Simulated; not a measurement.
# Cr2GeC (P6_3/mmc): relaxation of cell and atoms with LDA

Aim: the relaxation of cell and atoms of Cr2GeC with LDA.

Program: an electronic-structure code. These are calculated values, not measurements. Logs are shortened: lines on timing, memory, paths and dates and some standing lists are left out, and cuts for length are marked.

### Step 1. Starting point

The structure is hexagonal, space group P6_3/mmc (No. 194). Conventional cell: a = 2.982 Å, b = 2.982 Å, c = 12.217 Å, α = 90.00°, β = 90.00°, γ = 120.00°. Ge (site symmetry -6m2) is surrounded by 6 Cr at 2.62 Å and 6 Ge at 2.98 Å. Around Cr (site symmetry 3m) lie 3 C at 2.03 Å. Around C (site symmetry -3m) lie 6 Cr at 2.03 Å.

The cell comes from a database or a generator and needn't be the stable form of this composition.

### Step 2. Relaxation of cell and atoms, LDA, collinear spin, ferromagnetic start

File input.yaml:

```yaml
crystal:
  lattice:
    - [2.9820174295, 0.0, 0.0]
    - [-1.4910087147, 2.5825028484, 0.0]
    - [0.0, 0.0, 12.21742986]
  atoms:
    - { symbol: Ge, position: [0.3333333333, 0.6666666667, 0.75] }
    - { symbol: Ge, position: [0.6666666667, 0.3333333333, 0.25] }
    - { symbol: Cr, position: [0.6666666667, 0.3333333333, 0.91122481], spin: 3.0 }
    - { symbol: Cr, position: [0.3333333333, 0.6666666667, 0.08877519], spin: 3.0 }
    - { symbol: Cr, position: [0.3333333333, 0.6666666667, 0.41122481], spin: 3.0 }
    - { symbol: Cr, position: [0.6666666667, 0.3333333333, 0.58877519], spin: 3.0 }
    - { symbol: C, position: [0.0, 0.0, 0.0] }
    - { symbol: C, position: [0.0, 0.0, 0.5] }
hamiltonian:
  xc: lda
  pseudopotentials: { kind: paw }
magnetization:
  spin_polarized: true
kpoints:
  mp_grid: { grid: [10, 10, 3] }
scf:
  occupations: { method: fermi_dirac, width: 0.05 }
output:
  forces: true
  stress: true
  eigenvalues: true
relax:
  f_tol: 0.01
  max_steps: 40
  cell: { stress_tol: 0.05 }
```

Potentials or basis: built-in PAW.

The run is started by

```console
dft run input.yaml --threads 4 --pin off --max-ram 11264MiB --backend cpu --events-out ev --progress --plain --runs-dir out
```

The log of the run:

```text
Warning: RAYON_NUM_THREADS=4 ignored (pool sized by the plan → 4); use --threads N
Engine: dft, x86_64-unknown-linux-gnu
Pseudopotentials: kind: paw
Pseudopotential: Ge, paw, valence charge 14, recommended cutoff 420 eV (normal), Ge.paw
Pseudopotential: Cr, paw, valence charge 14, recommended cutoff 420 eV (normal), Cr.paw
Pseudopotential: C, paw, valence charge 4, recommended cutoff 420 eV (normal), C.paw
Functional definition: SPW92
  exchange = slater_x
  correlation = pw_c
Crystal: 8 atoms, lattice volume = 94.087 Å³
Basis set: ecut = 420 eV, 1805 PW (Γ)
Bands: 63, of which v1, the nominal top of the filled ones, is band 46 counted from 1 (45 counted from 0)
Symmetry: 24 space group operations
Space group: P63/mmc (ITA 194), of the structure as read, at distance tolerance 4.5e-5 Å
Magnetic group: BNS 194.263 (UNI 1493), of the structure as read, at distance tolerance 4.5e-5 Å
k-points: 28 of 300
Non-local potential: Ge, projectors of the file, l = 0: 2, l = 1: 2, l = 2: 3, l = 3: 1
Non-local potential: Cr, projectors of the file, l = 0: 3, l = 1: 2, l = 2: 3, l = 3: 1
Non-local potential: C, projectors of the file, l = 0: 2, l = 1: 2, l = 2: 1
PAW form: soft (Blöchl's): semilocal exchange-correlation on the pseudo side does not see the compensation charge
PAW frozen core: Ge, regenerated for the run's functional, and the local potential with it (the file was generated under x = pbe(κ = 0.804, μ = 0.2195149727645171), c = pbe(β = 0.06672455060314922))
PAW frozen core: Cr, regenerated for the run's functional, and the local potential with it (the file was generated under x = pbe(κ = 0.804, μ = 0.2195149727645171), c = pbe(β = 0.06672455060314922))
PAW frozen core: C, regenerated for the run's functional, and the local potential with it (the file was generated under x = pbe(κ = 0.804, μ = 0.2195149727645171), c = pbe(β = 0.06672455060314922))
PAW one-centre angular grid: Ge, 590 points (default); XC on 64 Gauss nodes
PAW one-centre angular grid: Cr, 590 points (default); XC on 64 Gauss nodes
PAW one-centre angular grid: C, 110 points (default); XC on 64 Gauss nodes
Initial density: superposition of atomic densities (chi_scale 0.1, normalization cell, long waves kept (reshape's long-wave potential 0.21 eV rms))
Starting moments: Σ|m| = 12 μB on 4 of 8 sites
Initial wavefunctions: pseudopotential atomic-orbital guess
Functional: x = slater, c = lda
SCF iter   1: F=—  HF=-22217.339092 eV  |F-HF|=—  |Δ(HF+E_count)|=         —  Δρ=1.27e-1 (↑1.27e-1 ↓6.64e-2)  dr2=3.42e1  dr2_m=1.95e0  M=7.707 μB ∫|m|=8.437 μB  β_m=0.30  ethr=3.10e-3  ⟨swp⟩=5.9  Hψ=11265  notcnv=0  defer=3
Mixer restart at iter 1: flushing history
preconditioner: auto → Kerker (q_TF=auto, 2.718 Å⁻¹)  [metal: Δε(μ)=0.001 eV  Ē_g=15.239 eV  σ=0.050 eV  W_gap=0.01  n_scr=40 (ndim 8)  ℏωp=29.7 eV  f_vac=0.000  D(μ)=5.78/eV (n_scr^D=66)]
spin=Collinear: Kerker preconditioning applied to the charge; magnetization (m = ρ↑ − ρ↓) channel mixes plain (no charge-response kernel on spin).
SCF iter   2: F=—  HF=-22211.220352 eV  |F-HF|=—  |Δ(HF+E_count)|=    6.12e0  Δρ=5.88e-2 (↑5.88e-2 ↓3.62e-2)  dr2=8.17e0  dr2_m=5.69e-1  M=7.767 μB ∫|m|=8.595 μB  β_m=0.42  ethr=3.10e-3  ⟨swp⟩=2.9  Hψ=7366  notcnv=0  defer=310
SCF iter   3: F=—  HF=-22209.091697 eV  |F-HF|=—  |Δ(HF+E_count)|=    2.13e0  Δρ=1.74e-2 (↑1.66e-2 ↓1.74e-2)  dr2=2.58e-1  dr2_m=1.17e-1  M=7.372 μB ∫|m|=8.328 μB  β_m=0.65  ethr=3.10e-3  ⟨swp⟩=2.2  Hψ=5705  notcnv=0  defer=313
SCF iter   4: F=—  HF=-22211.636483 eV  |F-HF|=—  |Δ(HF+E_count)|=         —  Δρ=9.60e-2 (↑9.60e-2 ↓8.19e-2)  dr2=2.42e-1  dr2_m=6.79e0  M=2.196 μB ∫|m|=2.669 μB  β_m=1.00  ethr=2.81e-4  ⟨swp⟩=2.1  Hψ=7035  notcnv=0  defer=314  κ⁻¹=1.3e-3(r=2)
SCF iter   5: F=—  HF=-22210.771797 eV  |F-HF|=—  |Δ(HF+E_count)|=   8.65e-1  Δρ=4.80e-2 (↑4.80e-2 ↓1.65e-2)  dr2=8.89e-1  dr2_m=8.38e-1  M=1.731 μB ∫|m|=1.999 μB  β_m=0.65  ethr=5.43e-5  ⟨swp⟩=2.6  Hψ=7303  notcnv=0  defer=309
SCF iter   6: F=—  HF=-22210.058447 eV  |F-HF|=—  |Δ(HF+E_count)|=   7.13e-1  Δρ=1.78e-2 (↑5.58e-3 ↓1.78e-2)  dr2=2.09e-1  dr2_m=9.94e-2  M=2.028 μB ∫|m|=2.283 μB  β_m=0.83  ethr=5.43e-5  ⟨swp⟩=3.2  Hψ=8157  notcnv=0  defer=280
SCF iter   7: F=—  HF=-22210.213278 eV  |F-HF|=—  |Δ(HF+E_count)|=   1.55e-1  Δρ=1.45e-2 (↑1.45e-2 ↓8.79e-3)  dr2=4.34e-2  dr2_m=1.10e-1  M=1.398 μB ∫|m|=1.571 μB  β_m=0.91  ethr=5.43e-5  ⟨swp⟩=3.1  Hψ=7374  notcnv=0  defer=208
SCF iter   8: F=—  HF=-22210.184648 eV  |F-HF|=—  |Δ(HF+E_count)|=   2.86e-2  Δρ=1.06e-2 (↑1.06e-2 ↓3.19e-3)  dr2=1.09e-1  dr2_m=2.45e-2  M=0.817 μB ∫|m|=0.916 μB  β_m=0.96  ethr=4.72e-5  ⟨swp⟩=2.1  Hψ=6345  notcnv=0  defer=208
SCF iter   9: F=—  HF=-22210.170979 eV  |F-HF|=—  |Δ(HF+E_count)|=   1.37e-2  Δρ=5.37e-3 (↑5.37e-3 ↓1.68e-3)  dr2=2.43e-2  dr2_m=8.88e-3  M=0.638 μB ∫|m|=0.718 μB  β_m=0.98  ethr=4.72e-5  ⟨swp⟩=2.1  Hψ=6040  notcnv=0  defer=208
SCF iter  10: F=—  HF=-22210.170500 eV  |F-HF|=—  |Δ(HF+E_count)|=   4.80e-4  Δρ=2.96e-3 (↑2.96e-3 ↓1.20e-3)  dr2=5.25e-3  dr2_m=3.35e-3  M=0.359 μB ∫|m|=0.407 μB  β_m=0.99  ethr=2.64e-5  ⟨swp⟩=2.0  Hψ=5010  notcnv=0  defer=208
SCF iter  11: F=—  HF=-22210.170694 eV  |F-HF|=—  |Δ(HF+E_count)|=   1.94e-4  Δρ=3.56e-4 (↑3.56e-4 ↓3.28e-4)  dr2=3.86e-4  dr2_m=2.03e-5  M=0.005 μB ∫|m|=0.008 μB  β_m=0.99  ethr=5.71e-6  ⟨swp⟩=1.7  Hψ=5127  notcnv=0  defer=208
[... 130 lines left out ...]
SCF 8 converged in 7 iterations: F = -22211.096886 eV  dr2 = 4.56e-12
relax step   8: F+E_penalty+E_count = -22211.09688558 eV  Δ(F+E_penalty+E_count) = +9.760e-5 eV  max|allowed force component| = 3.306e-4 eV/Å  Δτ_max = 0.0000 Å  P = -0.001 GPa  Ω = 84.443 Å³  stress off target by 2.64e-3 GPa  SCF on the basis re-selected at this cell (its energy is not comparable with the rows above)  (7 SCF iters)
basis re-selected at this cell: Δ(F+E_penalty+E_count) = +9.760e-5 eV, ΔP = -0.001 GPa vs the last step (what re-selecting the basis moved, of the pressure what is left beyond the Pulay correction that the steps carried, after the strain that the cell walked since its last selection, with what the two solves' SCF thresholds leave and, on support functions, any second-order correction that the steps lacked; it is no measure of the basis error at this ecutwfc). This SCF's stress stands 2.64e-3 GPa from its target on what of the cell is left free (relax.cell.stress_tol is 5.00e-2 GPa) and its largest allowed force component is 3.31e-4 eV/Å (relax.f_tol is 1.00e-2 eV/Å): within both
SCF converged after 7 iterations
Magnetization: 0.0000 μB (46.0000 up, 46.0000 down)
Absolute magnetization: 0.0000 μB (∫|ρ↑−ρ↓|, with the PAW one-centre terms)
Spin contamination: 0.0000 ħ² per cell (⟨S²⟩ above its minimum at these occupations)
Per-site moments (μB) at R_I (Å): [(-8.783491580251915e-10, 1.050896062892497), (-8.783493255064151e-10, 1.0508960628924968), (1.333342279868379e-7, 0.8024437144468326), (1.3333422812651184e-7, 0.8024437144468326), (1.3333422810967743e-7, 0.8024437144468329), (1.333342279432306e-7, 0.8024437144468329), (-5.171755770971619e-9, 0.8024437144468326), (-5.1717557667449255e-9, 0.8024437144468329)]
Free energy (F): -22211.096886 eV
Harris-Foulkes:  -22211.096886 eV  (|F-HF|=3.64e-12)
Internal energy: -22211.036000 eV  (E = F + TS)
E sigma→0 (E₀):  -22211.066443 eV
Entropy (-TS):   -0.060885 eV (-7.611 meV/atom)
Fermi energy:    17.655081 eV
--- Per-component energies (eV) ---
  E_band       = -667.228230
  E_kinetic    = 1797.355909
  E_local      = -9011.914951  (includes V_loc(G=0)·N_el)
  E_nonlocal   = 1235.635068
  E_hartree    = 3949.175015
  E_xc         = -810.955662
  E_vxc        = -974.021016  (∫ρ·V_xc dr)
  E_paw        = -8631.831461  (= ΣΔE_a)
  E_vpaw       = -1612.635100  (= ΣTr[D̂ρ^β])
  E_aug_tail   = 0.001942  (compensation charges beyond the density's cutoff)
  E_ewald      = -10743.904677
  E_core_change = 5.402816  (= ΣΔE_core)
  E_smearing   = -0.060885  (= −TS)
  E_closure    = -0.000000  (closes the sum)
  Σ components = -22211.096886   (vs F -22211.096886, Δ=0.00e0)
--- Forces (eV/Å), atoms counted from 1 ---
  atom   1  Ge    -0.00000000    -0.00000000    -0.00000000
  atom   2  Ge     0.00000000     0.00000000     0.00000000
  atom   3  Cr     0.00000000     0.00000000    -0.00033061
  atom   4  Cr    -0.00000000    -0.00000000     0.00033061
  atom   5  Cr    -0.00000000    -0.00000000    -0.00033061
  atom   6  Cr     0.00000000     0.00000000     0.00033061
  atom   7  C      0.00000000    -0.00000000    -0.00000000
  atom   8  C      0.00000000     0.00000000     0.00000000
  max |Σ_I F_I| component: 8.33e-17 eV/Å
--- Stress (GPa, compression-positive) ---
        0.000355       0.000000      -0.000000
        0.000000       0.000355      -0.000000
       -0.000000      -0.000000      -0.002643
  P = ⅓ Tr σ = -0.0006 GPa (-0.006 kbar)
--- Band table (eV; the first three rows and the last of 56) ---
  k-point 0 ↑: bands = ["-53.6463", "-53.6462", "-53.5680", "-53.5678", "-25.5531", "-25.5479", "-25.2666", "-25.2666", "-25.2665", "-25.2665", "-25.2035", "-25.2035", "-25.2034", "-25.2034", "-25.1870", "-25.1815", "-7.2393", "-7.2393", "-7.2393", "-7.2393", "-7.1386", "-7.1384", "-7.0868", "-7.0868", "-7.0867", "-7.0867", "3.6344", "4.3633", "4.8396", "6.1379", "9.8225", "11.1916", "13.1334", "13.1334", "13.1716", "13.1716", "13.6935", "14.7264", "16.2248", "16.2248", "16.2564", "16.2564", "16.4604", "16.6693", "17.1221", "17.1221", "17.2911", "17.2911", "18.1728", "18.1728", "18.2420", "18.2420", "20.4353", "21.0663", "22.8356", "22.8356", "23.2985", "23.2985", "24.0385", "25.8197", "26.3269", "26.3269", "26.7702"]
  k-point 1 ↑: bands = ["-53.6463", "-53.6462", "-53.5680", "-53.5679", "-25.5518", "-25.5492", "-25.2666", "-25.2666", "-25.2666", "-25.2666", "-25.2035", "-25.2035", "-25.2034", "-25.2034", "-25.1857", "-25.1829", "-7.2393", "-7.2393", "-7.2393", "-7.2393", "-7.1385", "-7.1384", "-7.0867", "-7.0867", "-7.0867", "-7.0867", "3.7414", "4.0453", "5.2771", "5.8609", "10.1481", "10.8129", "13.1428", "13.1428", "13.1618", "13.1618", "14.0029", "14.5025", "16.2326", "16.2326", "16.2484", "16.2484", "16.5232", "16.6258", "17.1627", "17.1627", "17.2471", "17.2471", "18.1912", "18.1912", "18.2257", "18.2257", "20.5644", "20.8724", "22.9430", "22.9430", "23.1729", "23.1729", "24.4258", "25.2553", "26.4484", "26.4484", "26.6689"]
  k-point 2 ↑: bands = ["-53.6415", "-53.6414", "-53.5666", "-53.5664", "-25.5467", "-25.5419", "-25.3021", "-25.3013", "-25.2769", "-25.2768", "-25.2224", "-25.2220", "-25.2049", "-25.2048", "-25.1809", "-25.1762", "-7.2419", "-7.2419", "-7.2273", "-7.2273", "-7.1307", "-7.1305", "-7.0936", "-7.0935", "-7.0883", "-7.0883", "3.8575", "4.5329", "5.0678", "6.2568", "10.0730", "11.3887", "12.6003", "12.9258", "13.1796", "13.2132", "14.1273", "14.6830", "15.9946", "16.0688", "16.3154", "16.3562", "16.3665", "16.6930", "16.8234", "17.0768", "17.2361", "17.2767", "18.2129", "18.2828", "18.3026", "18.4116", "20.5573", "21.3382", "22.3971", "22.7586", "23.0739", "23.2375", "24.2321", "24.6429", "25.1420", "25.6220", "26.1888"]
  k-point 27 ↓: bands = ["-53.5758", "-53.5757", "-53.5657", "-53.5657", "-25.5240", "-25.5236", "-25.4964", "-25.4957", "-25.4721", "-25.4717", "-25.3332", "-25.3332", "-25.2439", "-25.2428", "-25.2206", "-25.2195", "-7.2039", "-7.2039", "-7.1672", "-7.1672", "-7.1415", "-7.1415", "-7.1277", "-7.1276", "-7.0514", "-7.0514", "6.4624", "6.4639", "10.1260", "10.1370", "11.5252", "11.5773", "12.1054", "12.1185", "12.6008", "12.7895", "13.5002", "13.7371", "14.1266", "14.3072", "14.3740", "14.4321", "15.9222", "16.5850", "16.9610", "17.2025", "17.9751", "18.0661", "18.4088", "18.5543", "18.5679", "19.0397", "19.0646", "19.2488", "20.3993", "20.6413", "20.7164", "21.0034", "21.3313", "21.5338", "22.8561", "23.2075", "24.1368"]
--- Relaxed structure (6 steps of the walk, 6 accepted, 2 SCFs on fresh bases) ---
  F+E_penalty+E_count = -22211.09688558 eV   max|allowed force component| = 3.306e-4 eV/Å   (the final SCF, on the basis selected at the relaxed cell)
  cell:  # Å, volume = 84.4431 Å³
    - [2.8784176617250052, -2.786466499689653e-11, -3.8179419433668245e-29]
    - [-1.439208830838371, 2.4927828177695894, 3.415565504751994e-18]
    - [1.034681590526692e-33, 1.6158523120916475e-17, 11.768623512724874]
  atoms:
    - { symbol: Ge, position: [0.33333333333333326, 0.6666666666666665, 0.7500000000000001] }
    - { symbol: Ge, position: [0.6666666666666665, 0.3333333333333333, 0.25] }
    - { symbol: Cr, position: [0.6666666666666665, 0.3333333333333333, 0.9140776918266406] }
    - { symbol: Cr, position: [0.33333333333333326, 0.6666666666666665, 0.0859223081733595] }
    - { symbol: Cr, position: [0.33333333333333326, 0.6666666666666665, 0.41407769182664045] }
    - { symbol: Cr, position: [0.6666666666666665, 0.3333333333333333, 0.5859223081733596] }
    - { symbol: C, position: [2.9131021388392465e-35, -8.234444535826636e-35, -1.109278081508779e-21] }
    - { symbol: C, position: [-1.925929944387236e-34, -3.851859888774472e-34, 0.5] }
```

It took 6 min on 4 threads of Intel Xeon at 2.50GHz (Skylake/Cascade Lake), shared host; peak memory 0.69 GiB.

What came out:

```
Free energy                            : -22211.0969 eV
Relaxed volume                         : 10.56 Å³/atom
Relaxed cell                           : a = 2.878 Å, b = 2.878 Å, c = 11.769 Å, α = 90.00°, β = 90.00°, γ = 120.00°
Space group after relaxing (to 0.05 Å) : P6_3/mmc (No. 194)
Energy gained by relaxing              : 115.8 meV/atom
Ionic steps                            : 8
Pressure after relaxing                : 0.0 GPa
Band gap on the k mesh                 : none (metal or under the smearing width)
Net moment                             : 0.00 μB per cell
Absolute moment                        : 0.00 μB per cell
```

Step by step:
```
step  energy change (eV)  largest force (eV/Å)  volume (Å³)
   1              0.0000                1.5656        94.09
   2             -0.8581                0.8856        85.63
   3             -0.9338                0.0460        83.95
   4             -0.9357                0.0071        84.48
   5             -0.9357                0.0000        84.49
   6             -0.9262                0.0013        84.49
   7             -0.9263                0.0003        84.44
   8             -0.9262                0.0003        84.44
```

Final structure:
```
Ge Cr C
1.0
     2.87842    0.00000    0.00000
    -1.43921    2.49278    0.00000
     0.00000    0.00000   11.76862
Ge Cr C
2 4 2
Direct
  0.33333 0.66667 0.75000
  0.66667 0.33333 0.25000
  0.66667 0.33333 0.91408
  0.33333 0.66667 0.08592
  0.33333 0.66667 0.41408
  0.66667 0.33333 0.58592
  0.00000 0.00000 0.00000
  0.00000 0.00000 0.50000
```

Caveat: the starting moments collapsed, and a magnetic state may lie lower; the plane-wave basis is chosen anew once the cell has moved, so the energies of steps on either side of that aren't comparable; the PAW data sets come from PBE, with cores solved anew for the run's functional, which leaves a small shift of forces and pressure; the starting moments weren't kept.
